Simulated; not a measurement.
TiO2: the effect of functional

The system is TiO2.

```
CELL_PARAMETERS angstrom
1.48728 0.85868 6.93469
-1.48728 0.85868 6.93469
0.00000 -1.71736 6.93469
ATOMIC_POSITIONS crystal
Ti 0.00000 0.00000 0.00000
O 0.37953 0.37953 0.37953
O 0.62047 0.62047 0.62047
```

Measurements of this composition are mostly on another form, of space group No. 141.

The cell isn't the ideal one: volume scaled by 0.98.

Alike in all runs:

| Quantity | Value |
| --- | --- |
| Program | unnamed code |
| Task | single point |
| Potentials or basis | all-electron LAPW, scalar-relativistic |
| Basis error allowed | 0.002 eV/atom |
| k mesh | 10 × 10 × 10 |
| Occupations | fermi-dirac, width 0.05 eV |
| Spin | no spin polarisation |

Problem. One run gave: gap on the mesh 2.73 eV; pressure -1.8 GPa; largest force 0.15 eV/Å. Which functional did it use?
A. LDA
B. PBEsol
C. r2SCAN

Solution. B.

```tsv
functional	cutoff	gap on the mesh (eV)	pressure (GPa)	largest force (eV/Å)
LDA	369 eV (chosen from the basis error)	2.68	-5.1	0.54
PBEsol	370 eV (chosen from the basis error)	2.73	-1.8	0.15
r2SCAN	369 eV (chosen from the basis error)	3.13	-0.8	0.15
```

A k mesh can miss the band edges.

Wall-clock times with 3 atoms in the input: r2SCAN single point, 55 s; PBEsol single point, 64 s; LDA single point, 83 s. They ran on 2 threads of Intel Xeon at 2.5 GHz (Skylake/Cascade Lake). The times give a sense of scale, and aren't a controlled comparison. The hosts were shared, so the times are rough. The program was a development build.
